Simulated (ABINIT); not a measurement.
# HfTe2 (P-3m1) in ABINIT: further runs, part 2 of 2

ABINIT 10.8.3 (patched build). The steps go on from the part before.

## 4. Band structure, revPBE

Input file run.abi:

```
# Datasets: ground state, then fixed potential
ndtset 2

# Pseudopotentials
pp_dirpath "./"
pseudos "Hf.GGA_PBE-JTH.xml, Te.GGA_PBE-JTH.xml"

# Structure
acell 7.5445428678 7.5445428679 13.2892395309
rprim
     1.0000000000     0.0000000000     0.0000000000
    -0.5000000000     0.8660254038     0.0000000000
     0.0000000000     0.0000000000     1.0000000000
ntypat 2
znucl 72 52
natom 3
typat 1 2 2
xred
     0.0000000000     0.0000000000     0.0000000000
     0.6666666667     0.3333333333     0.7526993500
     0.3333333333     0.6666666667     0.2473006500

# Plane-wave basis
ecut 17.0
pawecutdg 34.0

# Exchange and correlation
ixc 14

# Bands and occupations
occopt 3
tsmear 0.05 eV

# SCF cycle
nstep 100

# Output
iomode 3
prtwf 0
prteig 0
prtebands 0
prtden1 1
prtvha1 1
prtvclmb1 1
prtpot1 1

# Dataset 1
kptopt1 1
ngkpt1 8 8 4
nshiftk1 1
shiftk1 0.0 0.0 0.0
nband1 16
tolvrs1 1.0e-9

# Dataset 2: bands along G-M-K-G-A-L-H-A
iscf2 -2
getden2 1
nband2 20
nbdbuf2 2
tolwfr2 1.0e-12
kptopt2 -7
ndivsm2 5
prteig2 1
kptbounds2
     0.0000000000     0.0000000000     0.0000000000
     0.5000000000     0.0000000000     0.0000000000
     0.3333333333     0.3333333333     0.0000000000
     0.0000000000     0.0000000000     0.0000000000
     0.0000000000     0.0000000000     0.5000000000
     0.5000000000     0.0000000000     0.5000000000
     0.3333333333     0.3333333333     0.5000000000
     0.0000000000     0.0000000000     0.5000000000
```

Potentials or basis: JTH PAW PBE v2.0.

On the command line:

```console
$ abinit run.abi > log 2>&1
```

run.abo:

```text
.Version 10.8.3 of ABINIT
 DATASET    1 : space group P-3 m 1 (#164); Bravais hP (primitive hexag.)
================================================================================
 Values of the parameters that define the memory need for DATASET  1.
     intxc =       0    ionmov =       0      iscf =      17    lmnmax =      18
     lnmax =       6     mgfft =      50  mpssoang =       3    mqgrid =    3489
     natom =       3  nloc_mem =       2    nspden =       1   nspinor =       1
    nsppol =       1      nsym =      12    n1xccc =       1    ntypat =       2
    occopt =       3   xclevel =       2
       mpw =        2206          nfft =       45000          nkpt =          35
 PAW method is used; the additional fine FFT grid is defined by:
   mgfftf=        72    nfftf =    115200
================================================================================
================================================================================

 DATASET    2 : space group P-3 m 1 (#164); Bravais hP (primitive hexag.)
================================================================================
 Values of the parameters that define the memory need for DATASET  2.
     intxc =       0    ionmov =       0      iscf =      -2    lmnmax =      18
     lnmax =       6     mgfft =      50  mpssoang =       3    mqgrid =    3489
     natom =       3  nloc_mem =       2    nspden =       1   nspinor =       1
[... 895 lines left out ...]
 kpt#   5, nband= 20, wtk=  1.00000, kpt=  0.2000  0.0000  0.0000 (reduced coord)
[... 217 lines left out ...]
  -0.28985   -0.26472   -0.25864   -0.23550   -0.17162   -0.15885   -0.12888   -0.08500
  -0.06846    0.00100    0.02238    0.04520
 kpt#  60, nband= 20, wtk=  1.00000, kpt=  0.0556  0.0556  0.5000 (reduced coord)
  -2.52934   -1.37411   -1.37396   -1.37379   -0.64416   -0.61736   -0.35287   -0.31325
  -0.28996   -0.27156   -0.23749   -0.22228   -0.17219   -0.16564   -0.14145   -0.07469
  -0.05922   -0.01649    0.02307    0.04395
 kpt#  61, nband= 20, wtk=  1.00000, kpt=  0.0278  0.0278  0.5000 (reduced coord)
  -2.52934   -1.37397   -1.37393   -1.37382   -0.64668   -0.61833   -0.35532   -0.30215
  -0.29054   -0.28058   -0.21690   -0.21092   -0.17407   -0.17331   -0.15430   -0.06141
  -0.05353   -0.03131    0.01670    0.05451
 kpt#  62, nband= 20, wtk=  1.00000, kpt=  0.0000  0.0000  0.5000 (reduced coord)
  -2.52934   -1.37391   -1.37391   -1.37383   -0.64753   -0.61867   -0.35617   -0.29125
  -0.29079   -0.29079   -0.20562   -0.20562   -0.17737   -0.17737   -0.16016   -0.05170
  -0.05170   -0.04084    0.01388    0.06014

== END DATASET(S) ==============================================================
================================================================================

 -outvars: echo values of variables after computation  --------
            acell      7.5445428678E+00  7.5445428679E+00  1.3289239531E+01 Bohr
           etotal1    -6.6634338958E+01
            fcart1    -0.0000000000E+00 -0.0000000000E+00 -0.0000000000E+00
                      -0.0000000000E+00 -1.6484491868E-28 -5.2597958400E-03
                      -0.0000000000E+00  1.6484491868E-28  5.2597958400E-03
            rprim      1.0000000000E+00  0.0000000000E+00  0.0000000000E+00
                      -5.0000000000E-01  8.6602540380E-01  0.0000000000E+00
                       0.0000000000E+00  0.0000000000E+00  1.0000000000E+00
           strten1    -4.4823273886E-05 -4.4823274977E-05 -8.6266729123E-05
                       0.0000000000E+00  0.0000000000E+00  1.3368565860E-13
           xangst      0.0000000000E+00  0.0000000000E+00  0.0000000000E+00
                       1.9962000748E+00  1.1525066506E+00  5.2932548372E+00
                      -1.7639629021E-11  2.3050133012E+00  1.7391078680E+00
             xred      0.0000000000E+00  0.0000000000E+00  0.0000000000E+00
                       6.6666666667E-01  3.3333333333E-01  7.5269935000E-01
                       3.3333333333E-01  6.6666666667E-01  2.4730065000E-01
 Calculation completed.
```

Results:

| Property | Result |
| --- | --- |
| Free energy | -1813.2127 eV |
| Largest force | 0.270 eV/Å |
| Band gap on the k mesh | none (metal or under the smearing width) |
| Valence electrons inside the program's atomic spheres | Hf 9.34; Te 3.19 |

Forces on the atoms (eV/Å):
```
Hf   0.000  0.000  0.000
Te   0.000  0.000 -0.270
Te   0.000  0.000  0.270
```

Levels at the corners of the path, in eV from the Fermi level:
```csv
point,band 8,band 9,band 10,band 11,band 12,band 13,band 14,band 15,band 16,band 17
Γ,-2.24,-2.24,-0.30,0.24,0.24,0.88,0.90,0.90,3.97,3.97
M,-3.50,-2.65,-2.38,-2.25,-1.33,0.11,2.38,2.39,3.45,4.59
K,-3.65,-3.65,-2.40,-2.40,-2.35,1.42,2.33,2.33,3.51,3.51
Γ,-2.24,-2.24,-0.30,0.24,0.24,0.88,0.90,0.90,3.97,3.97
A,-2.22,-2.21,-2.21,0.11,0.11,0.88,0.88,1.35,4.30,4.30
L,-3.95,-2.62,-2.37,-1.41,-1.11,-0.08,2.38,2.41,3.80,3.96
H,-3.82,-3.82,-2.76,-2.06,-2.06,1.52,1.86,1.86,4.22,4.22
A,-2.22,-2.21,-2.21,0.11,0.11,0.88,0.88,1.35,4.30,4.30
```

Caveat: the PAW data sets were made with another functional, which shifts forces and pressure a little; spin-orbit coupling is left out, which moves the levels of the heavy elements.

## 5. Band structure, LDA

Input file run.abi:

```
# Datasets: ground state, then fixed potential
ndtset 2

# Pseudopotentials
pp_dirpath "./"
pseudos "Hf_sc.hgh, Te.hgh"

# Structure
acell 3*1.0 Angstrom
rprim
     3.9924001523     0.0000000000     0.0000000000
    -1.9962000762     3.4575199540     0.0000000000
     0.0000000000     0.0000000000     7.0323627100
ntypat 2
znucl 72 52
natom 3
typat 1 2 2
xcart
     0.0000000000     0.0000000000     0.0000000000
     3.7722714342     2.1779219276    10.0028019569
    -0.0000000004     4.3558438559     3.2864375740

# Plane-wave basis
ecut 21.0

# Exchange and correlation
ixc 7

# Bands and occupations
occopt 3
tsmear 0.00183747

# SCF cycle
nstep 100

# Output
iomode 3
prtwf 0
prteig 0
prtebands 0
enunit 1
prtden1 1

# Dataset 1
kptopt1 1
ngkpt1 8 8 4
nshiftk1 1
shiftk1 0.0 0.0 0.0
nband1 16
tolvrs1 1.0e-10

# Dataset 2: bands along G-M-K-G-A-L-H-A
iscf2 -2
getden2 1
nband2 20
nbdbuf2 2
tolwfr2 1.0e-12
kptopt2 -7
ndivsm2 6
prteig2 1
prtvol2 -3
kptbounds2
     0.0000000000     0.0000000000     0.0000000000
     0.5000000000     0.0000000000     0.0000000000
     0.3333333333     0.3333333333     0.0000000000
     0.0000000000     0.0000000000     0.0000000000
     0.0000000000     0.0000000000     0.5000000000
     0.5000000000     0.0000000000     0.5000000000
     0.3333333333     0.3333333333     0.5000000000
     0.0000000000     0.0000000000     0.5000000000
```

Potentials or basis: HGH LDA semicore.

On the command line:

```console
$ abinit run.abi > log 2>&1
```

It converged, with:

- Free energy: -1813.9713 eV
- Largest force: 0.211 eV/Å
- Band gap on the k mesh: none (metal or under the smearing width)
- Valence electrons inside the program's atomic spheres: Hf 8.38; Te 2.18

Forces on the atoms (eV/Å):
```
Hf   0.000  0.000  0.000
Te   0.000  0.000  0.211
Te   0.000  0.000 -0.211
```

Levels at the corners of the path, in eV from the Fermi level:
```
point  band 9  band 10  band 11  band 12  band 13  band 14  band 15  band 16
    Γ   -2.20    -0.27     0.25     0.25     0.85     0.89     0.89     3.91
    M   -2.63    -2.37    -2.21    -1.32     0.11     2.33     2.37     3.37
    K   -3.63    -2.37    -2.37    -2.33     1.37     2.32     2.32     3.52
    Γ   -2.20    -0.27     0.25     0.25     0.85     0.89     0.89     3.91
    A   -2.17    -2.17     0.13     0.13     0.88     0.88     1.32     4.36
    L   -2.59    -2.34    -1.37    -1.09    -0.08     2.34     2.37     3.67
    H   -3.81    -2.77    -2.02    -2.02     1.48     1.83     1.83     4.26
    A   -2.17    -2.17     0.13     0.13     0.88     0.88     1.32     4.36
```

Caveat: spin-orbit coupling is left out, which moves the levels of the heavy elements; HGH potentials are hard and often keep d shells in the core, so these values are rough.

## 6. Band structure, RPBE

run.abi, as its differences from that of step 5:

```diff
@@ -5,10 +5,10 @@
 pp_dirpath "./"
-pseudos "Hf_sc.hgh, Te.hgh"
+pseudos "Hf.GGA_PBE-JTH.xml, Te.GGA_PBE-JTH.xml"
 
 # Structure
-acell 3*1.0 Angstrom
+acell 7.5445428678 7.5445428679 13.2892395309
 rprim
-     3.9924001523     0.0000000000     0.0000000000
-    -1.9962000762     3.4575199540     0.0000000000
-     0.0000000000     0.0000000000     7.0323627100
+     1.0000000000     0.0000000000     0.0000000000
+    -0.5000000000     0.8660254038     0.0000000000
+     0.0000000000     0.0000000000     1.0000000000
 ntypat 2
@@ -17,12 +17,13 @@
 typat 1 2 2
-xcart
+xred
      0.0000000000     0.0000000000     0.0000000000
-     3.7722714342     2.1779219276    10.0028019569
-    -0.0000000004     4.3558438559     3.2864375740
+     0.6666666667     0.3333333333     0.7526993500
+     0.3333333333     0.6666666667     0.2473006500
 
 # Plane-wave basis
-ecut 21.0
+ecut 17.0
+pawecutdg 34.0
 
 # Exchange and correlation
-ixc 7
+ixc 15
 
@@ -49,3 +50,3 @@
 nband1 16
-tolvrs1 1.0e-10
+tolvrs1 1.0e-9
 
@@ -58,5 +59,4 @@
 kptopt2 -7
-ndivsm2 6
+ndivsm2 5
 prteig2 1
-prtvol2 -3
 kptbounds2
```

Potentials or basis: JTH PAW PBE v2.0.

On the command line:

```console
$ abinit run.abi > log 2>&1
```

The run converged. Its results:

| Property | Result |
| --- | --- |
| Free energy | -1812.6200 eV |
| Largest force | 0.297 eV/Å |
| Band gap on the k mesh | none (metal or under the smearing width) |
| Valence electrons inside the program's atomic spheres | Hf 9.33; Te 3.19 |

Forces on the atoms (eV/Å):
```
Hf   0.000  0.000  0.000
Te   0.000  0.000 -0.297
Te   0.000  0.000  0.297
```

Levels at the corners of the path, in eV from the Fermi level:
| point | band 8 | band 9 | band 10 | band 11 | band 12 | band 13 | band 14 | band 15 | band 16 | band 17 |
| --- | --- | --- | --- | --- | --- | --- | --- | --- | --- | --- |
| Γ | -2.25 | -2.25 | -0.31 | 0.23 | 0.23 | 0.88 | 0.90 | 0.90 | 3.96 | 3.96 |
| M | -3.51 | -2.66 | -2.38 | -2.26 | -1.34 | 0.11 | 2.38 | 2.40 | 3.46 | 4.59 |
| K | -3.66 | -3.66 | -2.41 | -2.41 | -2.36 | 1.43 | 2.33 | 2.33 | 3.52 | 3.52 |
| Γ | -2.25 | -2.25 | -0.31 | 0.23 | 0.23 | 0.88 | 0.90 | 0.90 | 3.96 | 3.96 |
| A | -2.22 | -2.21 | -2.21 | 0.10 | 0.10 | 0.88 | 0.88 | 1.35 | 4.29 | 4.29 |
| L | -3.95 | -2.63 | -2.38 | -1.42 | -1.12 | -0.07 | 2.38 | 2.42 | 3.81 | 3.97 |
| H | -3.83 | -3.83 | -2.77 | -2.07 | -2.07 | 1.52 | 1.87 | 1.87 | 4.22 | 4.22 |
| A | -2.22 | -2.21 | -2.21 | 0.10 | 0.10 | 0.88 | 0.88 | 1.35 | 4.29 | 4.29 |

Caveat: the PAW data sets were made with another functional, which shifts forces and pressure a little; spin-orbit coupling is left out, which moves the levels of the heavy elements.

## 7. The runs side by side

```tsv
level	gap on the mesh (eV)	largest force (eV/Å)
PW91	none	0.18
BP86	none	0.18
revPBE	none	0.27
RPBE	none	0.30
```

Alike in all rows: task band structure; potentials or basis JTH PAW PBE v2.0; no spin polarisation; cell as given; k mesh 8 × 8 × 4; cutoff (eV) 463; smearing fermi-dirac 0.05 eV.

Every run on the cell as given and a fine mesh finds a metal.

Caveats: the PAW data sets were made with another functional, which shifts forces and pressure a little; spin-orbit coupling is left out, which moves the levels of the heavy elements.

Total energies depend on the potentials used, so only differences within one code and one set of settings carry meaning.
